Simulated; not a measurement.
**Ag3P11: field gradients at two levels of theory**

Cell: a computed structure from the Materials Project (it need not be an observed phase), taken as it stands.

```
CELL_PARAMETERS angstrom
6.51310 -3.79072 0.00000
6.51310 3.79072 0.00000
-3.20225 0.00000 5.79597
ATOMIC_POSITIONS crystal
Ag 0.29188 0.29188 0.03288
Ag 0.58833 0.58833 0.80045
Ag 0.00062 0.00062 0.00579
P 0.81014 0.81014 0.04382
P 0.49117 0.49117 0.05214
P 0.08305 0.08305 0.72791
P 0.26432 0.77689 0.53071
P 0.77689 0.26432 0.53071
P 0.61310 0.91103 0.50090
P 0.91103 0.61310 0.50090
P 0.61116 0.05486 0.27147
P 0.05486 0.61116 0.27147
P 0.35155 0.80792 0.26563
P 0.80792 0.35155 0.26563
```

Atoms are numbered from 1 in the order listed; like atoms form one site, named after its first atom.

First run. The numbers come from a DFT calculation (PBE, plane waves and PAW, scalar-relativistic, 420 eV cutoff, Γ-centred 5×5×5 k-points, Fermi–Dirac smearing 0.05 eV).

```json
{"site": "Ag1", "atom": "1", "V_zz (10²¹ V/m²)": "-5.67", "η": "0.11"}
{"site": "Ag2", "atom": "2", "V_zz (10²¹ V/m²)": "2.14", "η": "0.13"}
{"site": "Ag3", "atom": "3", "V_zz (10²¹ V/m²)": "-5.97", "η": "0.11"}
{"site": "P4", "atom": "4", "V_zz (10²¹ V/m²)": "-8.13", "η": "0.90"}
{"site": "P5", "atom": "5", "V_zz (10²¹ V/m²)": "8.83", "η": "0.97"}
{"site": "P6", "atom": "6", "V_zz (10²¹ V/m²)": "-9.10", "η": "0.76"}
{"site": "P7", "atom": "7", "V_zz (10²¹ V/m²)": "-6.75", "η": "0.10"}
{"site": "P9", "atom": "9", "V_zz (10²¹ V/m²)": "-9.71", "η": "0.34"}
{"site": "P11", "atom": "11", "V_zz (10²¹ V/m²)": "-8.07", "η": "0.11"}
{"site": "P13", "atom": "13", "V_zz (10²¹ V/m²)": "-8.09", "η": "0.05"}
```

Second run. The same atoms and settings, except that the functional is LDA.

**Question.** Given the first result, estimate the second.

**Answer.** 

```csv
site,atom,V_zz,η,change of V_zz
Ag1,1,-5.32,0.15,+0.35
Ag2,2,2.01,0.19,-0.13
Ag3,3,-5.57,0.10,+0.40
P4,4,-7.79,0.91,+0.34
P5,5,8.54,0.98,-0.29
P6,6,-8.74,0.76,+0.36
P7,7,-6.53,0.09,+0.22
P9,9,-9.47,0.34,+0.24
P11,11,-7.87,0.11,+0.20
P13,13,-7.87,0.05,+0.22
```

The largest change of V_zz is on Ag3, from -5.97 to -5.57. In per cent, |V_zz| changes by -7 to -6 on Ag, -4 to -2 on P (all sites that start above 0.5).

Without spin–orbit coupling (the program notes it for Ag) the gradients can shift by some per cent, and by up to a factor of two, as the program warns.
For the first run: The largest force is 0.3 eV/Å, so the atoms aren't at the calculated equilibrium and relaxing them would move these values.
For the second run: The largest force is 0.5 eV/Å, so the atoms aren't at the calculated equilibrium and relaxing them would move these values.

Of two timed runs behind this (inputs of 14 atoms), the shorter needed 2.5 min of wall time and the longer 2.7 min, on one thread of Arm Neoverse V1. Launch command: `dft run input.yaml --threads 1 --pin off --max-ram 2560MiB --backend cpu --events-out ev --progress --plain --runs-dir out`. The hosts were shared, and the program was a development build.
